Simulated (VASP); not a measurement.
# Ho (Fm-3m) in VASP: a series of runs

The runs below take Ho through optical spectrum, core levels, with PBE+D4+U, LDA+U.

Program: VASP 6.6.1. These are calculated values, not measurements. Logs are shortened: lines on timing, memory, paths and dates and some standing lists are left out, and cuts for length are marked.

### 1 The crystal as given

It takes space group Fm-3m (No. 225, cubic). The conventional cell has a = 4.988 Å, b = 4.988 Å, c = 4.988 Å, α = 90.00°, β = 90.00°, γ = 90.00°. Ho (site symmetry m-3m) has 12 Ho at 3.53 Å as nearest neighbours.

This isn't the form of Ho at room conditions, which is hcp.

### 2 Optical spectrum, PBE+D4+U, collinear spin, ferrimagnetic start

INCAR reads:

```
SYSTEM = Ho
PREC = Accurate
ENCUT = 520
EDIFF = 1E-7
ISMEAR = -5
SIGMA = 0.05
LREAL = .False.
LASPH = .True.
NELM = 120
ALGO = Fast
ISIF = 2
LWAVE = .False.
LCHARG = .False.
ISPIN = 2
MAGMOM = 4 -2
LORBIT = 11
LMAXMIX = 6
LDAU = .True.
LDAUTYPE = 2
LDAUL = 3
LDAUU = 5
LDAUJ = 0
LDAUPRINT = 1
GGA = PE
IVDW = 13
LOPTICS = .True.
NBANDS = 41
NEDOS = 1000
CSHIFT = 0.1
NELECT = 18.1
```

KPOINTS reads:

```
Automatic mesh
0
Gamma
  9 9 9
  0 0 0
```

POSCAR reads:

```
Ho
6.1096
    0.408250187443      0.408250187443      0.816500374885
    0.408250187443     -0.408250187443      0.000000000000
    0.408250187443      0.408250187443      0.000000000000
Ho
2
Direct
    0.0000000000      0.0000000000      0.0000000000
    0.5000000000      0.5000000000      0.0000000000
```

Potentials or basis: VASP PAW PBE potentials, release 64 (Ho_3), 4f in core.

Launch:

```console
cat potpaw_PBE.64/Ho_3/POTCAR > POTCAR
mpirun -np 1 vasp_std > vasp.out
```

OUTCAR:

```text
SYSTEM = Ho
   PREC = Accurate
   ENCUT = 520
   EDIFF = 1E-7
   ISMEAR = -5
   LREAL = .False.
   LASPH = .True.
   NELM = 120
   ISIF = 2
   ISPIN = 2
   LORBIT = 11
   GGA = PE
   IVDW = 13
   NELECT = 18.1

 ion  position               nearest neighbor table
   1  0.000  0.000  0.000-   2 3.53   2 3.53   2 3.53   2 3.53   2 3.53   2 3.53   2 3.53   2 3.53

   2  0.500  0.500  0.000-   1 3.53   1 3.53   1 3.53   1 3.53   1 3.53   1 3.53   1 3.53   1 3.53

  LATTYP: Found a simple tetragonal cell.
 ALAT       =     3.5273955951
 C/A-ratio  =     1.4142135624

  Lattice vectors:

 A1 = (   2.4942453452,  -2.4942453452,   0.0000000000)
 A2 = (   2.4942453452,   2.4942453452,   0.0000000000)
 A3 = (   0.0000000000,   0.0000000000,   4.9884906904)

Analysis of symmetry for initial positions (statically):
=====================================================================
 Subroutine PRICEL returns following result:

  LATTYP: Found a face centered cubic cell.
 ALAT       =     4.9884906904

  Lattice vectors:

 A1 = (   2.4942453452,   0.0000000000,   2.4942453452)
 A2 = (   2.4942453452,   2.4942453452,   0.0000000000)
 A3 = (   0.0000000000,   2.4942453452,   2.4942453452)

   2 primitive cells build up your supercell.

 Routine SETGRP: Setting up the symmetry group for a
 simple tetragonal supercell.

 Subroutine GETGRP returns: Found 16 space group operations
 (whereof 16 operations were pure point group operations)
 out of a pool of 16 trial point group operations.

The static configuration has the point symmetry D_4h.

Analysis of symmetry for dynamics (positions and initial velocities):
=====================================================================
 Subroutine PRICEL returns following result:

  LATTYP: Found a face centered cubic cell.
 ALAT       =     4.9884906904

  Lattice vectors:

 A1 = (   2.4942453452,   0.0000000000,   2.4942453452)
 A2 = (   2.4942453452,   2.4942453452,   0.0000000000)
 A3 = (   0.0000000000,   2.4942453452,   2.4942453452)

   2 primitive cells build up your supercell.

 Routine SETGRP: Setting up the symmetry group for a
 simple tetragonal supercell.

 Subroutine GETGRP returns: Found 16 space group operations
 (whereof 16 operations were pure point group operations)
 out of a pool of 16 trial point group operations.

The dynamic configuration has the point symmetry D_4h.

Analysis of structural, dynamic, and magnetic symmetry:
=====================================================================
 Subroutine PRICEL returns:
 Original cell was already a primitive cell.

 Routine SETGRP: Setting up the symmetry group for a
 simple tetragonal supercell.

 Subroutine GETGRP returns: Found 16 space group operations
 (whereof 16 operations were pure point group operations)
 out of a pool of 16 trial point group operations.

The overall configuration has the point symmetry D_4h.

 Subroutine INISYM returns: Found 16 space group operations
 (whereof 16 operations are pure point group operations),
 and found     1 'primitive' translations

[... 180 lines left out ...]
  o =  0.0000  v =  0.0000  0.0000  0.0000  0.0000  0.0000  0.0000  0.0000  0.0000  0.0000  0.0000  0.0000  0.0000  1.0000  0.0000      0.0000  0.0000  0.0000  0.0000  0.0000  0.0000  0.0000  0.0000  0.0000  0.0000  0.0000  0.0000  0.0000  0.0000
  o =  0.0000  v =  0.0000  0.0000  0.0000  0.0000  0.0000  0.0000  0.0000  0.0000  0.0000  0.0000  0.0000  0.0000  0.0000  1.0000      0.0000  0.0000  0.0000  0.0000  0.0000  0.0000  0.0000  0.0000  0.0000  0.0000  0.0000  0.0000  0.0000  0.0000

atom =   2  type =  1  l = 3

 onsite density matrix

spin component  1

  0.0000  0.0000  0.0000  0.0000  0.0000  0.0000  0.0000
  0.0000  0.0000  0.0000  0.0000  0.0000  0.0000  0.0000
  0.0000  0.0000  0.0000  0.0000  0.0000  0.0000  0.0000
  0.0000  0.0000  0.0000  0.0000  0.0000  0.0000  0.0000
  0.0000  0.0000  0.0000  0.0000  0.0000  0.0000  0.0000
  0.0000  0.0000  0.0000  0.0000  0.0000  0.0000  0.0000
  0.0000  0.0000  0.0000  0.0000  0.0000  0.0000  0.0000

spin component  2

  0.0000  0.0000  0.0000  0.0000  0.0799  0.1313  0.2154
  0.0000  0.0000  0.0000  0.0000  0.0845  0.1388  0.2276
  0.0000  0.0000  0.0000  0.0000  0.0892  0.1466  0.2404
  0.0000  0.0000  0.0000  0.0000  0.0943  0.1549  0.2540
  0.0000  0.0000  0.0000  0.0000  0.0997  0.1637  0.2683
  0.0000  0.0000  0.0000  0.0000  0.1053  0.1730  0.2833
  0.0000  0.0000  0.0000  0.0000  0.1113  0.1827  0.2993

 occupancies and eigenvectors

  o = -0.0000  v =  0.0000  0.0000  0.0000  0.0000  0.0000  0.0000  0.0000  0.0000 -0.0000 -0.0410  0.9992  0.0000 -0.0000  0.0000      0.0000  0.0000  0.0000  0.0000  0.0000  0.0000  0.0000  0.0000  0.0000  0.0000  0.0000  0.0000  0.0000  0.0000
  o =  0.0000  v =  0.0000  1.0000  0.0000  0.0000  0.0000  0.0000  0.0000  0.0000  0.0000  0.0000  0.0000  0.0000  0.0000  0.0000      0.0000  0.0000  0.0000  0.0000  0.0000  0.0000  0.0000  0.0000  0.0000  0.0000  0.0000  0.0000  0.0000  0.0000
  o =  0.0000  v =  0.0000  0.0000  1.0000  0.0000  0.0000  0.0000  0.0000  0.0000  0.0000  0.0000  0.0000  0.0000  0.0000  0.0000      0.0000  0.0000  0.0000  0.0000  0.0000  0.0000  0.0000  0.0000  0.0000  0.0000  0.0000  0.0000  0.0000  0.0000
  o =  0.0000  v =  0.0000  0.0000  0.0000  1.0000  0.0000  0.0000  0.0000  0.0000  0.0000  0.0000  0.0000  0.0000  0.0000  0.0000      0.0000  0.0000  0.0000  0.0000  0.0000  0.0000  0.0000  0.0000  0.0000  0.0000  0.0000  0.0000  0.0000  0.0000
  o =  0.0000  v =  0.0000  0.0000  0.0000  0.0000  1.0000  0.0000  0.0000  0.0000  0.0000  0.0000  0.0000  0.0000  0.0000  0.0000      0.0000  0.0000  0.0000  0.0000  0.0000  0.0000  0.0000  0.0000  0.0000  0.0000  0.0000  0.0000  0.0000  0.0000
  o =  0.0000  v =  0.0000  0.0000  0.0000  0.0000  0.0000  1.0000  0.0000  0.0000  0.0000  0.0000  0.0000  0.0000  0.0000  0.0000      0.0000  0.0000  0.0000  0.0000  0.0000  0.0000  0.0000  0.0000  0.0000  0.0000  0.0000  0.0000  0.0000  0.0000
  o =  0.0000  v =  0.0000  0.0000  0.0000  0.0000  0.0000  0.0000  1.0000  0.0000  0.0000  0.0000  0.0000  0.0000  0.0000  0.0000      0.0000  0.0000  0.0000  0.0000  0.0000  0.0000  0.0000  0.0000  0.0000  0.0000  0.0000  0.0000  0.0000  0.0000
  o =  0.0000  v =  0.0000  0.0000  0.0000  0.0000  0.0000  0.0000  0.0000  1.0000  0.0000  0.0000  0.0000  0.0000  0.0000  0.0000      0.0000  0.0000  0.0000  0.0000  0.0000  0.0000  0.0000  0.0000  0.0000  0.0000  0.0000  0.0000  0.0000  0.0000
  o =  0.0000  v =  1.0000  0.0000  0.0000  0.0000  0.0000  0.0000  0.0000  0.0000  0.0000  0.0000  0.0000  0.0000  0.0000  0.0000      0.0000  0.0000  0.0000  0.0000  0.0000  0.0000  0.0000  0.0000  0.0000  0.0000  0.0000  0.0000  0.0000  0.0000
  o =  0.0000  v =  0.0000  0.0000  0.0000  0.0000  0.0000  0.0000  0.0000  0.0000 -1.0000  0.0000 -0.0000 -0.0000  0.0000  0.0000      0.0000  0.0000  0.0000  0.0000  0.0000  0.0000  0.0000  0.0000  0.0000  0.0000  0.0000  0.0000  0.0000  0.0000
  o =  0.0000  v =  0.0000  0.0000  0.0000  0.0000  0.0000  0.0000  0.0000  0.0000  0.0000  0.9992  0.0410 -0.0000  0.0000  0.0000      0.0000  0.0000  0.0000  0.0000  0.0000  0.0000  0.0000  0.0000  0.0000  0.0000  0.0000  0.0000  0.0000  0.0000
  o =  0.0218  v =  0.0000  0.0000  0.0000  0.0000  0.0000  0.0000  0.0000  0.0000 -0.0000 -0.0000  0.0000 -0.6808  0.7068 -0.1923      0.0000  0.0000  0.0000  0.0000  0.0000  0.0000  0.0000  0.0000  0.0000  0.0000  0.0000  0.0000  0.0000  0.0000
  o =  0.0613  v =  0.0000  0.0000  0.0000  0.0000  0.0000  0.0000  0.0000  0.0000  0.0000  0.0000 -0.0000  0.6355  0.4395 -0.6348      0.0000  0.0000  0.0000  0.0000  0.0000  0.0000  0.0000  0.0000  0.0000  0.0000  0.0000  0.0000  0.0000  0.0000
  o =  0.4888  v =  0.0000  0.0000  0.0000  0.0000  0.0000  0.0000  0.0000  0.0000  0.0000 -0.0000  0.0000 -0.3641 -0.5544 -0.7484      0.0000  0.0000  0.0000  0.0000  0.0000  0.0000  0.0000  0.0000  0.0000  0.0000  0.0000  0.0000  0.0000  0.0000

 number of electron      18.0999999 magnetization       0.0000070

 Free energy of the ion-electron system (eV)
  ---------------------------------------------------
  ext. energy  EPLUGINS =         0.00000000
  ---------------------------------------------------
  free energy    TOTEN  =        -8.68226357 eV

  energy without entropy =       -8.68226357  energy(sigma->0) =       -8.68226357

 E-fermi :   3.0655     XC(G=0):  -9.9027

 val. band max:        3.1071602574   @ k =   0.0000   0.4444   0.4444
 cond. band min:       3.0721200930   @ k =  -0.3333   0.4444   0.2222
 fundamental gap:     -0.0350401644
 Fermi energy:         3.0655375143

 spin component 1

 k-point     1 :       0.0000    0.0000    0.0000
  band No.  band energies     occupation
      1     -21.1993      1.00000
      2     -20.8323      1.00000
      3     -20.8323      1.00000
      4     -20.6038      1.00000
      5     -20.6038      1.00000
      6     -20.6031      1.00000
[... 1145 lines left out ...]
     20      11.4885      0.00000
     21      13.0116      0.00000

 [... further k-points ...]

 [bands above 21 left out]

------------------------ aborting loop because EDIFF is reached ----------------------------------------

  DFT-D4 for vdW energy calculation

  Edisp (eV):   -0.39630

  FORCE on cell =-STRESS in cart. coord.  units (eV):
  Direction    XX          YY          ZZ          XY          YZ          ZX
  --------------------------------------------------------------------------------------
  -------------------------------------------------------------------------------------
  Total      -0.01703    -0.01703     0.01339     0.00000     0.00000     0.00000
  in kB      -0.43968    -0.43968     0.34567     0.00000     0.00000     0.00000
  external pressure =       -0.18 kB  Pullay stress =        0.00 kB

 VOLUME and BASIS-vectors are now :
 -----------------------------------------------------------------------------
  energy-cutoff  :      520.00
  volume of cell :       62.07
      direct lattice vectors                 reciprocal lattice vectors
     2.494245345  2.494245345  4.988490690     0.000000000  0.000000000  0.200461435
     2.494245345 -2.494245345  0.000000000     0.200461435 -0.200461435  0.000000000
     2.494245345  2.494245345  0.000000000     0.200461435  0.200461435 -0.200461435

 POSITION                                       TOTAL-FORCE (eV/Angst)
 -----------------------------------------------------------------------------------
      0.00000      0.00000      0.00000        -0.000000     -0.000000      0.000000
      2.49425      0.00000      2.49425         0.000000      0.000000      0.000000
 -----------------------------------------------------------------------------------
    total drift:                                0.000000      0.000000      0.000000

  FREE ENERGIE OF THE ION-ELECTRON SYSTEM (eV)
  ---------------------------------------------------
  free  energy   TOTEN  =        -9.0785649062 eV

  energy  without entropy=       -9.0785649062  energy(sigma->0) =       -9.07856491

 total charge

# of ion       s       p       d       tot
------------------------------------------
    1        0.481   6.432   1.142   8.055
    2        0.481   6.432   1.142   8.055
--------------------------------------------------
tot          0.962  12.865   2.284  16.111

 magnetization (x)

# of ion       s       p       d       tot
------------------------------------------
    1       -0.000  -0.000   0.000   0.000
    2       -0.000   0.000  -0.000  -0.000
--------------------------------------------------
tot         -0.000  -0.000   0.000   0.000
```

It took 3.7 min on 1 thread of Intel Xeon 6975P-C (Granite Rapids), shared host; peak memory 0.38 GiB.

The run converged, but some of its settings lie outside the range that counts as converged (typed here: NELECT = 18.1), so its numbers aren't taken as properties of the crystal.

Results:

| Item | Value |
| --- | --- |
| Free energy | -9.0786 eV |
| Band gap on the k mesh | none (metal or under the smearing width) |
| Net moment | 0.00 μB per cell |
| Valence electrons inside the program's atomic spheres | Ho 8.05 |
| Dispersion energy per atom | -0.198 eV |

Caveat: the cell is charged against a uniform background, so pressure and absolute levels hang on convention; the magnetic or orbital state may not be the lowest; U is put on an f shell that these potentials keep in the core, so it has next to no effect; spin-orbit coupling is left out, which moves the levels of the heavy elements; the 4f electrons are frozen in the core as for a trivalent ion, so they carry no moment and show no levels; pairwise dispersion overbinds metals, which lowers pressure and volume; tetrahedron occupations give inexact forces and stress in metals.

[end of part 1 of 2]
